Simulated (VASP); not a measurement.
# InTe (Fm-3m) in VASP: further runs

Runs on InTe. Level: PBE. Tasks: single point.

Program: VASP 6.6.1. These are calculated values, not measurements. Logs are shortened: lines on timing, memory, paths and dates and some standing lists are left out, and cuts for length are marked.

## (1) The structure

It takes space group Fm-3m (No. 225, cubic). Conventional cell: a = 6.160 Å, b = 6.160 Å, c = 6.160 Å, α = 90.00°, β = 90.00°, γ = 90.00°. Te (site symmetry m-3m) has 6 In at 3.08 Å as nearest neighbours. In (site symmetry m-3m) has 6 Te at 3.08 Å as nearest neighbours.

## (2) Single point, PBE, spin-orbit coupling, no magnetisation

The input, INCAR:

```
PREC     = Accurate       # precision mode
ENCUT    = 750            # plane-wave cutoff, eV
EDIFF    = 1E-8           # SCF threshold, eV
ISMEAR   = 0              # smearing method
SIGMA    = 0.02           # smearing width, eV
LREAL    = False          # projectors in reciprocal space
LASPH    = True           # aspherical terms in the spheres
NELM     = 100            # most SCF steps
ALGO     = Normal         # electronic algorithm
ISIF     = 2              # what is computed and relaxed
LWAVE    = False          # write WAVECAR
LCHARG   = False          # write CHGCAR
MAGMOM   = 0 0 0 0 0 0    # initial moments
LORBIT   = 11             # projections on sites
LSORBIT  = True           # spin-orbit coupling
GGA_COMPAT= False        
GGA      = PE             # functional
NBANDS   = 35             # bands
```

The input, KPOINTS:

```
regular mesh
0
Gamma
  9 9 9
```

The input, POSCAR:

```
InTe
1.0
    0.0000000000      3.0800000000      3.0800000000
    3.0800000000      0.0000000000      3.0800000000
    3.0800000000      3.0800000000      0.0000000000
Te In
1 1
Direct
    0.5000000000      0.5000000000      0.5000000000
    0.0000000000      0.0000000000      0.0000000000
```

Potentials or basis: VASP PAW PBE potentials, release 64 (Te, In_d).

Launch:

```sh
$ cat potpaw_PBE.64/Te/POTCAR potpaw_PBE.64/In_d/POTCAR > POTCAR
$ mpirun -np 1 vasp_ncl > vasp.out
```

OUTCAR:

```text
PREC = Accurate
   ENCUT = 750
   EDIFF = 1E-8
   ISMEAR = 0
   LREAL = False
   LASPH = True
   NELM = 100
   ISIF = 2
   LORBIT = 11
   LSORBIT = True
   GGA = PE

 ion  position               nearest neighbor table
   1  0.500  0.500  0.500-   2 3.08   2 3.08   2 3.08   2 3.08   2 3.08   2 3.08
   2  0.000  0.000  0.000-   1 3.08   1 3.08   1 3.08   1 3.08   1 3.08   1 3.08

  LATTYP: Found a face centered cubic cell.
 ALAT       =     6.1600000000

  Lattice vectors:

 A1 = (   0.0000000000,   3.0800000000,   3.0800000000)
 A2 = (   3.0800000000,   0.0000000000,   3.0800000000)
 A3 = (   3.0800000000,   3.0800000000,   0.0000000000)

Analysis of symmetry for initial positions (statically):
=====================================================================
 Subroutine PRICEL returns:
 Original cell was already a primitive cell.

 Routine SETGRP: Setting up the symmetry group for a
 face centered cubic supercell.

 Subroutine GETGRP returns: Found 48 space group operations
 (whereof 48 operations were pure point group operations)
 out of a pool of 48 trial point group operations.

The static configuration has the point symmetry O_h .

Analysis of symmetry for dynamics (positions and initial velocities):
=====================================================================
 Subroutine PRICEL returns:
 Original cell was already a primitive cell.

 Routine SETGRP: Setting up the symmetry group for a
 face centered cubic supercell.

 Subroutine GETGRP returns: Found 48 space group operations
 (whereof 48 operations were pure point group operations)
 out of a pool of 48 trial point group operations.

The dynamic configuration has the point symmetry O_h .

Analysis of structural, dynamic, and magnetic symmetry:
=====================================================================
 Subroutine PRICEL returns:
 Original cell was already a primitive cell.

 Routine SETGRP: Setting up the symmetry group for a
 face centered cubic supercell.

 Subroutine GETGRP returns: Found 48 space group operations
 (whereof 48 operations were pure point group operations)
 out of a pool of 48 trial point group operations.

The overall configuration has the point symmetry O_h .

 Subroutine INISYM returns: Found 48 space group operations
 (whereof 48 operations are pure point group operations),
 and found     1 'primitive' translations

[... 981 lines left out ...]
  external PRESSURE =      30.5931026 kB  Pullay stress =       0.0000000 kB

 VOLUME and BASIS-vectors are now :
 -----------------------------------------------------------------------------
  energy-cutoff  :      750.00
  volume of cell :       58.44
      direct lattice vectors                 reciprocal lattice vectors
     0.000000000  3.080000000  3.080000000    -0.162337662  0.162337662  0.162337662
     3.080000000  0.000000000  3.080000000     0.162337662 -0.162337662  0.162337662
     3.080000000  3.080000000  0.000000000     0.162337662  0.162337662 -0.162337662

 POSITION                                       TOTAL-FORCE (eV/Angst)
 -----------------------------------------------------------------------------------
      3.08000      3.08000      3.08000        -0.000000     -0.000000     -0.000000
      0.00000      0.00000      0.00000         0.000000      0.000000      0.000000
 -----------------------------------------------------------------------------------
    total drift:                                0.000000     -0.000000     -0.000000

  FREE ENERGIE OF THE ION-ELECTRON SYSTEM (eV)
  ---------------------------------------------------
  free  energy   TOTEN  =        -6.3896035769 eV

  energy  without entropy=       -6.3893366724  energy(sigma->0) =       -6.38947012

 Spin-Orbit-Coupling matrix elements

 Ion:    1  E_soc:     -0.2121327
 l=   1
     0.0000000    -0.0352901    -0.0352901
    -0.0352901     0.0000000    -0.0352901
    -0.0352901    -0.0352901     0.0000000
 l=   2
     0.0000000    -0.0000102     0.0000000    -0.0000102    -0.0000551
    -0.0000102     0.0000000    -0.0000413    -0.0000102    -0.0000138
     0.0000000    -0.0000413     0.0000000    -0.0000413     0.0000000
    -0.0000102    -0.0000102    -0.0000413     0.0000000    -0.0000138
    -0.0000551    -0.0000138     0.0000000    -0.0000138     0.0000000
 l=   3
     0.0000000     0.0000000     0.0000000     0.0000000     0.0000000     0.0000000     0.0000000
     0.0000000     0.0000000     0.0000000     0.0000000     0.0000000     0.0000000     0.0000000
     0.0000000     0.0000000     0.0000000     0.0000000     0.0000000     0.0000000     0.0000000
     0.0000000     0.0000000     0.0000000     0.0000000     0.0000000     0.0000000     0.0000000
     0.0000000     0.0000000     0.0000000     0.0000000     0.0000000     0.0000000     0.0000000
     0.0000000     0.0000000     0.0000000     0.0000000     0.0000000     0.0000000     0.0000000
     0.0000000     0.0000000     0.0000000     0.0000000     0.0000000     0.0000000     0.0000000

 Ion:    2  E_soc:     -0.0637425
 l=   1
     0.0000000    -0.0042825    -0.0042825
    -0.0042825     0.0000000    -0.0042825
    -0.0042825    -0.0042825     0.0000000
 l=   2
     0.0000000    -0.0012851     0.0000000    -0.0012851    -0.0050562
    -0.0012851     0.0000000    -0.0037921    -0.0012851    -0.0012640
     0.0000000    -0.0037921     0.0000000    -0.0037921     0.0000000
    -0.0012851    -0.0012851    -0.0037921     0.0000000    -0.0012640
    -0.0050562    -0.0012640     0.0000000    -0.0012640     0.0000000
 l=   3
     0.0000000     0.0000000     0.0000000     0.0000000     0.0000000     0.0000000     0.0000000
     0.0000000     0.0000000     0.0000000     0.0000000     0.0000000     0.0000000     0.0000000
     0.0000000     0.0000000     0.0000000     0.0000000     0.0000000     0.0000000     0.0000000
     0.0000000     0.0000000     0.0000000     0.0000000     0.0000000     0.0000000     0.0000000
     0.0000000     0.0000000     0.0000000     0.0000000     0.0000000     0.0000000     0.0000000
     0.0000000     0.0000000     0.0000000     0.0000000     0.0000000     0.0000000     0.0000000
     0.0000000     0.0000000     0.0000000     0.0000000     0.0000000     0.0000000     0.0000000

 total charge

# of ion       s       p       d       tot
------------------------------------------
    1        1.383   1.971   0.034   3.388
    2        0.964   0.475   9.873  11.312
--------------------------------------------------
tot          2.347   2.446   9.907  14.700

 magnetization (x)

# of ion       s       p       d       tot
------------------------------------------
    1       -0.000  -0.000   0.000  -0.000
    2        0.000  -0.000  -0.000   0.000
--------------------------------------------------
tot          0.000  -0.000  -0.000   0.000

 magnetization (y)

# of ion       s       p       d       tot
------------------------------------------
    1        0.000   0.000   0.000   0.000
    2        0.000  -0.000   0.000   0.000
--------------------------------------------------
tot          0.000  -0.000   0.000   0.000

 magnetization (z)

# of ion       s       p       d       tot
------------------------------------------
    1       -0.000   0.000   0.000   0.000
    2        0.000  -0.000  -0.000   0.000
--------------------------------------------------
tot          0.000   0.000  -0.000   0.000
```

OSZICAR:

```text
N       E                     dE             d eps       ncg     rms          rms(c)
DAV:   1     0.185143716845E+03    0.18514E+03   -0.98228E+03  2458   0.152E+03
DAV:   2     0.174426067650E+02   -0.16770E+03   -0.15905E+03  2458   0.392E+02
DAV:   3    -0.516871995515E+01   -0.22611E+02   -0.21988E+02  2898   0.132E+02
DAV:   4    -0.638816404793E+01   -0.12194E+01   -0.12128E+01  2970   0.284E+01
DAV:   5    -0.645348448735E+01   -0.65320E-01   -0.65296E-01  3702   0.653E+00    0.578E+00
DAV:   6    -0.638896432828E+01    0.64520E-01   -0.10306E-01  3486   0.499E+00    0.364E+00
DAV:   7    -0.638837779230E+01    0.58654E-03   -0.41333E-02  3724   0.156E+00    0.183E+00
DAV:   8    -0.638954413611E+01   -0.11663E-02   -0.23428E-03  2955   0.335E-01    0.488E-01
DAV:   9    -0.638949012997E+01    0.54006E-04   -0.10458E-03  3393   0.466E-01    0.133E-01
DAV:  10    -0.638959175227E+01   -0.10162E-03   -0.22687E-04  2896   0.102E-01    0.409E-02
DAV:  11    -0.638959768091E+01   -0.59286E-05   -0.14106E-05  3772   0.376E-02    0.226E-02
DAV:  12    -0.638960279668E+01   -0.51158E-05   -0.64126E-06  2754   0.128E-02    0.109E-02
DAV:  13    -0.638960365939E+01   -0.86271E-06   -0.72672E-07  3030   0.114E-02    0.157E-03
DAV:  14    -0.638960363610E+01    0.23291E-07   -0.10204E-07  2931   0.287E-03    0.690E-04
DAV:  15    -0.638960357261E+01    0.63487E-07   -0.20210E-08  2541   0.811E-04    0.240E-04
DAV:  16    -0.638960357693E+01   -0.43167E-08   -0.10510E-09  1876   0.327E-04
   1 F= -.63896036E+01 E0= -.63894701E+01  d E =-.266905E-03  mag=     0.0000     0.0000     0.0000
```

stdout:

```text
POSCAR found type information on POSCAR TeIn
 POSCAR found :  2 types and       2 ions
 scaLAPACK will be used
 LDA part: xc-table for (Slater+PW92), standard interpolation
 POSCAR, INCAR and KPOINTS ok, starting setup
 FFT: planning ... GRIDC
 FFT: planning ... GRID_SOFT
 FFT: planning ... GRID
 WAVECAR not read
 entering main loop
```

Run time: 7.2 min. Hardware: 1 thread of Intel Xeon Platinum 8488C (Sapphire Rapids), shared host; peak memory 0.58 GiB.

What came out:

| Property | Result |
| --- | --- |
| Free energy | -6.3896 eV |
| Pressure | 3.1 GPa |
| Valence electrons inside the program's atomic spheres | Te 3.39; In 11.31 |

## (3) Single point, PBE, spin-orbit coupling, no magnetisation

INCAR, as its differences from that of step 2:

```diff
@@ -1,4 +1,4 @@
 PREC     = Accurate       # precision mode
-ENCUT    = 750            # plane-wave cutoff, eV
-EDIFF    = 1E-8           # SCF threshold, eV
+ENCUT    = 650            # plane-wave cutoff, eV
+EDIFF    = 1E-7           # SCF threshold, eV
 ISMEAR   = 0              # smearing method
```

The input, KPOINTS:

```
regular mesh
0
Gamma
  8 8 8
```

POSCAR is that of step 2.

Potentials or basis: VASP PAW PBE potentials, release 64 (Te, In_d).

Launch:

```sh
$ cat potpaw_PBE.64/Te/POTCAR potpaw_PBE.64/In_d/POTCAR > POTCAR
$ mpirun -np 1 vasp_ncl > vasp.out
```

It took 3.5 min on 1 thread of Intel Xeon Platinum 8488C (Sapphire Rapids), shared host; peak memory 0.44 GiB.

These settings aren't checked as converged: the numbers below hold their error.

Results:

```
Free energy                                           : -6.3820 eV
Pressure                                              : 3.1 GPa
Valence electrons inside the program's atomic spheres : Te 3.39; In 11.31
```
